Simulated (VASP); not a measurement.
HfS2:

```xyz
3
Lattice="3.6397 0.0000 0.0000 -1.8198 3.1520 0.0000 0.0000 0.0000 6.0556" Properties=species:S:1:pos:R:3 pbc="T T T"
Hf    0.0000    0.0000    0.0000
S     0.0000    2.1014    1.4294
S     1.8198    1.0507    4.6262
```

The cell is a database's computed one.

Base run:

| Item | Value |
| --- | --- |
| Program | VASP 6.6.1 |
| Functional | TB-mBJ |
| Potentials or basis | VASP PAW PBE potentials, release 64 (Hf_pv, S) |
| Cutoff | 520 eV |
| k mesh | 8 × 8 × 6 |
| Occupations | gaussian, width 0.02 eV |
| Spin | no spin polarisation |

Its results: band gap on the k mesh 2.01 eV, indirect (least direct gap 2.72 eV).

Problem. The run is repeated on the same cell with these changes: functional from TB-mBJ to r2SCAN. What comes out?

Solution. Band gap on the k mesh 1.53 eV, indirect (least direct gap 2.29 eV).

Caveats: spin-orbit coupling is left out, which moves the levels of the heavy elements.

Wall times with 3 atoms in the input: TB-mBJ band structure, 5.2 min; r2SCAN band structure, 6.6 min. They ran on one MPI rank of Intel Xeon 6975P-C (Granite Rapids). Launch command: `mpirun -np 1 vasp_std > vasp.out`. This isn't a like-for-like benchmark. The hosts were shared with other jobs.
